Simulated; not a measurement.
The system is AlGaN2.

```
Ga Al N
1.0
     3.14528    0.00000    0.00000
    -1.57264    2.72389    0.00000
     0.00000    0.00000    5.09689
Ga Al N
1 1 2
Direct
  0.66667 0.33333 0.49717
  0.00000 0.00000 0.99926
  0.00000 0.00000 0.62816
  0.66667 0.33333 0.11180
```

The cell comes from a database or a generator and needn't be the stable form of this composition.

Base run:

- Program: an electronic-structure code
- Functional: r2SCAN
- Potentials or basis: built-in PAW
- Cutoff: 500 eV (not typed: the program's choice for these potentials)
- k mesh: 10 × 10 × 5
- Occupations: fermi-dirac, width 0.05 eV
- Spin: no spin polarisation

Its results: band gap on the k mesh 3.37 eV, direct; pressure -0.4 GPa; largest force 0.081 eV/Å.

**Question.** The run is repeated on the same cell with these changes: functional from r2SCAN to PBEsol; cutoff from 500 eV (not typed: the program's choice for these potentials) to 420 eV (not typed: the program's choice for these potentials). What comes out?

**Answer.** Band gap on the k mesh 2.82 eV, direct; pressure 0.2 GPa; largest force 0.135 eV/Å.

r2SCAN gives the wider gap, since meta-GGAs in the generalised Kohn-Sham scheme recover part of the derivative discontinuity.

Caveats: the PAW data sets come from PBE, with cores solved anew for the run's functional, which leaves a small shift of forces and pressure.

Wall times with 4 atoms in the input: PBEsol band structure, 6.6 s; r2SCAN band structure, 15 s. They ran on one thread of Intel Xeon at 2.3 GHz. Launch command: `dft run input.yaml --threads 1 --pin off --max-ram 3584MiB --backend cpu --events-out ev --progress --plain --runs-dir out`. This isn't a like-for-like benchmark. The hosts were shared, so the times are rough. The program was a development build.
